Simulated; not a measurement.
The calculation used DFT PBE, scalar-relativistic, plane waves, PAW, and for the lanthanide a 4f-in-core norm-conserving potential. All cells share a 690 eV cutoff and Γ-centred k meshes spaced at most about 0.3 Å⁻¹ (about 0.25 or finer for metals, 2π included). No spin polarisation.

Temperature and zero-point effects are left out.

Two relaxed structures of SmAg:

A.

Space group P4/nmm:1 (No. 129). a = 3.757 Å, b = 3.757 Å, c = 7.296 Å, α = 90.00°, β = 90.00°, γ = 90.00°
| atom | site | symmetry | x | y | z |
| --- | --- | --- | --- | --- | --- |
| Sm | 2c | 4mm | 0.0000 | 0.5000 | 0.8326 |
| Ag | 2c | 4mm | 0.0000 | 0.5000 | 0.4013 |

B.

Space group Pm-3m (No. 221). a = 3.702 Å, b = 3.702 Å, c = 3.702 Å, α = 90.00°, β = 90.00°, γ = 90.00°
```csv
atom,site,symmetry,x,y,z
Sm,1b,m-3m,0.5000,0.5000,0.5000
Ag,1a,m-3m,0.0000,0.0000,0.0000
```

Question: Which is lower in energy, and by how much?

Answer: B is lower, by 111 meV/atom. A has space group P4/nmm (No. 129), 25.7 Å³/atom and no gap on its mesh; B has the caesium chloride type, space group Pm-3m (No. 221), 25.4 Å³/atom and no gap. Counting all near atoms (those within 1.25 times the shortest distance at each site; a plus sign parts nearer from farther groups), A has Sm 5+8, Ag 9+4 and B has Sm 8+6, Ag 8+6. Origin: A, invented; B, reached from a cell as deposited in COD, among other starts.

Cells relaxed within their symmetry can be saddle points.

The lanthanide is trivalent by construction, without f bands, f moments or other valences.
